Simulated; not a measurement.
## WP$_{2}$ under pressure: fit and missing row

WP$_{2}$, C2/m, a = 8.456 Å, b = 3.147 Å, c = 7.450 Å, β = 119.2°. The structure is a COD entry; whether it is the stable form wasn't checked. The program: PBEsol, PAW, 420 eV, Γ-centred 12×12×6 mesh on 6 atoms, Gaussian smearing 0.10 eV; no spin polarisation. Cell and atoms are relaxed at each pressure, and no other structure is tried, so the rows at high pressure may lie past a change of phase.

```
V (Å³/atom) P (GPa)
     12.492    39.98
          ?    19.99
     13.793    10.01
     14.088     5.00
     14.283     1.98
     14.420    -0.01
     14.564    -1.99
```

Take V0 = 14.420 Å³/atom, count pressures from its P0 = -0.01 GPa, fit the third-order Birch–Murnaghan form to the other rows, and predict the missing volume.

With the Eulerian strain f = ½[(V0/V)^(2/3) − 1] and y = (P − P0)/[3f(1 + 2f)^(5/2)], the form is the line y = B0 + 1.5 B0 (B0′ − 4) f. Rows (f, y): 0.05021, 209.0; 0.01504, 206.2; 0.00782, 205.4; 0.00319, 204.7; -0.00330, 203.3. Means f = 0.01459, y = 205.72; Σ(Δf)² = 0.001765, ΣΔfΔy = 0.1741; the slope is their ratio. y = 204.3 + 98.67 f GPa, so B0 = 204.3 GPa and B0′ = 4 + 2 × (98.67)/(3 × 204.3) = 4.32. P = 19.99 GPa is met at f = 0.02808 (y = 207.07), so V = V0 (1 + 2f)^(−3/2) = 13.285 Å³/atom. The run gave 13.287 Å³/atom, so the fit is 0.002 Å³/atom too low, a small miss on the scale of the series.

The mesh isn't the same in all rows (12×12×6, 14×14×6). Spin–orbit coupling is left out, which can shift energies with elements as heavy as these.

Cost: 7 runs of about 27 core-minutes in all, on Arm Neoverse V1 (shared hosts).